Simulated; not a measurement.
# AlP, space group P6_3mc: an optical spectrum

With the program, Python API.

The cells in order, each with its output:

In [1]:
```python
import warnings

import dft
import numpy as np
```

In [2]:
```python
XC = "pbesol"
KMESH = (6, 6, 4)
FILLING = "fixed"
```

In [3]:
```python
warnings.simplefilter("ignore", dft.DeckWarning)
```

In [4]:
```python
vectors = np.array([
    [3.863483, 0.0, 0.0],
    [-1.931741, 3.345874, 0.0],
    [0.0, 0.0, 6.341443],
])
structure = (
    dft.Lattice.of(vectors)
    .atom("Al", (1 / 3, 2 / 3, 6.9e-05))
    .atom("Al", (2 / 3, 1 / 3, 0.500069))
    .atom("P", (1 / 3, 2 / 3, 0.374931))
    .atom("P", (2 / 3, 1 / 3, 0.874931))
)
```

In [5]:
```python
model = (
    structure.calculation()
    .functional(XC)
    .kpoints(*KMESH)
    .occupations(FILLING)  # no smearing
    .optics(energy_step=0.05, nscf_kmesh=(12, 12, 4), spectra_wanted_up_to=10)
)
res = model.run(threads=1)
spectra = res.optics()
energy, filling = np.asarray(spectra.photon_energy_ev), spectra.band_filling
gapped = filling.kind == "insulating"
eps1 = np.asarray(filling.eps1 if gapped else filling.eps1_interband)[:3].mean(axis=0)
eps2 = np.asarray(filling.eps2 if gapped else filling.eps2_interband)[:3].mean(axis=0)
print("filling:", filling.kind, "- valid up to", round(spectra.valid_up_to_ev, 2), "eV,", spectra.n_bands, "bands")
top = min(12, spectra.valid_up_to_ev)
# mean of xx, yy and zz; between bands only where the bands are partly filled
print("E (eV)    eps1      eps2")
for e in np.arange(0.5, top + 0.01, 0.5):
    print(f"{e:5.1f} {np.interp(e, energy, eps1):9.3f} {np.interp(e, energy, eps2):9.3f}")
if gapped:
    print("eps_inf, bands beyond those summed included:", np.round(filling.eps_inf[:3], 3))
print("f-sum electrons:", np.round(filling.get("f_sum_n_eff"), 3))
```
```text
filling: insulating - valid up to 13.68 eV, 27 bands
E (eV)    eps1      eps2
  0.5     9.208     0.000
  1.0     9.509     0.000
  1.5    10.074     0.000
  2.0    11.039     0.000
  2.5    12.757     0.005
  3.0    16.673     0.130
  3.5    21.462     7.862
  4.0    26.165    23.015
  4.5    -0.083    25.682
  5.0    -3.398    19.729
  5.5    -5.656    13.553
  6.0    -7.107     9.372
  6.5    -5.894     6.370
  7.0    -4.842     5.188
  7.5    -4.580     3.994
  8.0    -3.761     3.010
  8.5    -3.542     2.514
  9.0    -3.179     1.690
  9.5    -2.560     1.332
 10.0    -2.152     1.089
 10.5    -1.882     0.858
 11.0    -1.556     0.696
 11.5    -1.302     0.561
 12.0    -1.038     0.470
eps_inf, bands beyond those summed included: [9.007 9.007 9.379]
f-sum electrons: [13.793 13.793 13.8  ]
```

Caveats:
- Averages over directions belong to no single polarisation, least of all in layered crystals.
- This cell is a computed structure, which may not be the phase found in nature.
- Independent-particle spectra on Kohn-Sham bands hold no excitons, and semilocal gaps are too small.
- Hardware and time: 70 s on 1 thread of Intel(R) Xeon(R) Processor @ 2.30GHz, with other jobs on the host, peak memory 0.83 GiB.
